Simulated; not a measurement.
# ZrGeTe: the cost of one run

Method: DFT PBE, scalar-relativistic, plane waves, PAW.

1 further run of the same task is left out (set aside as unsound or not needed).

## Step 1: The structure to begin with

The structure is tetragonal, space group P4/nmm (No. 129). The conventional cell has a = 3.804 Å, b = 3.804 Å, c = 9.475 Å, α = 90.00°, β = 90.00°, γ = 90.00°. Around Zr (site symmetry 4mm) lie 4 Ge at 2.88 Å and 4 Te at 2.96 Å. Around Ge (site symmetry -4m2) lie 4 Ge at 2.69 Å and 4 Zr at 2.88 Å. Te (site symmetry 4mm) has 4 Zr at 2.96 Å as nearest neighbours.

As a file:

```cif
data_structure
_symmetry_space_group_name_H-M 'P4/nmm:1'
_symmetry_Int_Tables_number 129
_cell_length_a 3.8039
_cell_length_b 3.8039
_cell_length_c 9.4751
_cell_angle_alpha 90.000
_cell_angle_beta 90.000
_cell_angle_gamma 90.000
_cell_volume 137.10
loop_
_atom_site_label
_atom_site_type_symbol
_atom_site_symmetry_multiplicity
_atom_site_Wyckoff_symbol
_atom_site_fract_x
_atom_site_fract_y
_atom_site_fract_z
_atom_site_occupancy
Zr1 Zr 2 c 0.00000 0.50000 0.22855 1
Ge1 Ge 2 a 0.00000 0.00000 0.00000 1
Te1 Te 2 c 0.00000 0.50000 0.63981 1
```

It is the result of an earlier relaxation at this level (volume 22.85 Å³/atom; gap on the mesh: none (metal)).

## Step 2: Relaxing with PBEsol

Contents of input.yaml:

```yaml
crystal:
  lattice:
    - [3.80392648, 0.0, 0.0]
    - [0.0, 3.80392648, 0.0]
    - [0.0, 0.0, 9.4750736472]
  atoms:
    - { symbol: Zr, position: [0.0, 0.5, 0.2285548683] }
    - { symbol: Zr, position: [0.5, 0.0, 0.7714451317] }
    - { symbol: Ge, position: [0.0, 0.0, 0.0] }
    - { symbol: Ge, position: [0.5, 0.5, 0.0] }
    - { symbol: Te, position: [0.0, 0.5, 0.6398052877] }
    - { symbol: Te, position: [0.5, 0.0, 0.3601947123] }
basis:
  ecutwfc: 420
kpoints:
  mp_grid: { grid: [10, 10, 4] }
hamiltonian:
  xc: pbesol
scf:
  occupations: { method: gaussian, width: 0.1 }
output:
  forces: true
  stress: true
  eigenvalues: true
relax:
  adjacent_minimum: "off"
  f_tol: 0.005
  max_steps: 50
  cell: { stress_tol: 0.05 }
```

On the command line:

```sh
dft run input.yaml --threads 2 --pin off --max-ram 5120MiB --backend cpu --events-out ev --progress --plain --runs-dir out
```

**Question.** How long does this run take on 2 threads of Arm Neoverse V1, shared host, and how much memory does it need?

About 2.8 min, with a peak of 0.67 GiB.
